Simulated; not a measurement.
MgSc: ab initio molecular dynamics

Computed with DFT PBE, scalar-relativistic, plane waves, PAW. Settings: plane waves to 420 eV, k-mesh 2×2×2 (shifted by 0.5, 0.5, 0.5 steps), Fermi–Dirac smearing 0.05 eV. The mesh is coarse. No spin polarisation.

16 atoms, starting at 1.01 times the perfect crystal's volume (space group Pm-3m, the cell as given, not relaxed at this level); Langevin thermostat at 450 K (friction 0.005 fs⁻¹), fixed cell; 34 steps of 6 fs. The run is short and not equilibrated. The crystal has no gap, and so coarse a mesh can leave errors of tens of meV/atom and of a GPa or more. The time step is on the long side.

First frame:

```
Mg Sc
1.0
     7.21680    0.00000    0.00000
     0.00000    0.00000   -7.21680
     0.00000    7.21680    0.00000
Mg Sc
8 8
Direct
  0.00000 0.50000 0.00000
  0.00000 0.00000 0.00000
  0.00000 0.50000 0.50000
  0.00000 0.00000 0.50000
  0.50000 0.50000 0.00000
  0.50000 0.00000 0.00000
  0.50000 0.50000 0.50000
  0.50000 0.00000 0.50000
  0.25000 0.25000 0.25000
  0.25000 0.75000 0.25000
  0.25000 0.25000 0.75000
  0.25000 0.75000 0.75000
  0.75000 0.25000 0.25000
  0.75000 0.75000 0.25000
  0.75000 0.25000 0.75000
  0.75000 0.75000 0.75000
```

```
Mean temperature over the second half                                                                                       : 348 K
Mean pressure over the second half (kinetic part included)                                                                  : 0.5 GPa
Mean potential energy above the perfect crystal (as given, at volume ratio 1; the free energy holds the electrons' entropy) : 46 meV/atom
Mean-square drift of Mg from first to last step (mean shift of all atoms removed)                                           : 0.03 Å²
Mean-square drift of Sc from first to last step (mean shift of all atoms removed)                                           : 0.02 Å²
```

Pair distribution functions g(r), second half of the run, up to half the cell's height:

| r (Å) | Mg-Mg | Mg-Sc | Sc-Sc |
| --- | --- | --- | --- |
| 2.65 | 0.0 | 0.0 | 0.0 |
| 2.75 | 0.0 | 0.1 | 0.0 |
| 2.85 | 0.0 | 0.3 | 0.0 |
| 2.95 | 0.0 | 3.9 | 0.0 |
| 3.05 | 0.2 | 9.4 | 0.0 |
| 3.15 | 0.4 | 9.1 | 0.0 |
| 3.25 | 0.7 | 5.6 | 0.7 |
| 3.35 | 1.6 | 1.9 | 1.8 |
| 3.45 | 3.0 | 0.3 | 1.9 |
| 3.55 | 3.1 | 0.1 | 4.4 |

Along the run (potential energy from its first value; pressure with the kinetic part):

```tsv
t (fs)	T (K)	ΔE_pot (meV/atom)	P (GPa)
0.0	422	0.0	0.0
6.0	411	2.6	0.0
12.0	337	9.4	0.0
18.0	256	18.4	0.1
24.0	186	27.4	0.2
30.0	156	35.1	0.3
36.0	112	40.0	0.3
42.0	140	41.1	0.3
48.0	155	39.7	0.3
54.0	200	36.7	0.3
60.0	222	33.4	0.3
66.0	272	30.5	0.2
72.0	292	29.0	0.2
78.0	344	28.5	0.3
84.0	374	29.1	0.3
90.0	370	30.2	0.3
96.0	334	30.8	0.3
102.0	307	30.8	0.3
108.0	387	31.2	0.4
114.0	387	32.7	0.4
120.0	361	34.9	0.4
126.0	323	37.3	0.4
132.0	306	40.0	0.4
138.0	330	43.8	0.4
144.0	329	50.1	0.5
150.0	280	58.0	0.5
156.0	230	66.0	0.6
162.0	178	71.8	0.6
168.0	199	72.5	0.7
174.0	280	66.4	0.7
180.0	354	56.2	0.6
186.0	444	46.3	0.5
192.0	493	37.6	0.4
198.0	529	30.1	0.3
204.0	555	25.3	0.3
```

Wall-clock times with 16 atoms in the input: PBE single point, 1.8 s; PBE dynamics run, 4.1 min. They ran on 4 threads (processor not recorded). Launch command: `dft run input.yaml --threads 4 --pin off --max-ram 5120MiB --backend cpu --events-out ev --progress --plain --runs-dir out`. Each time covers all that its run computed. The program was a development build.
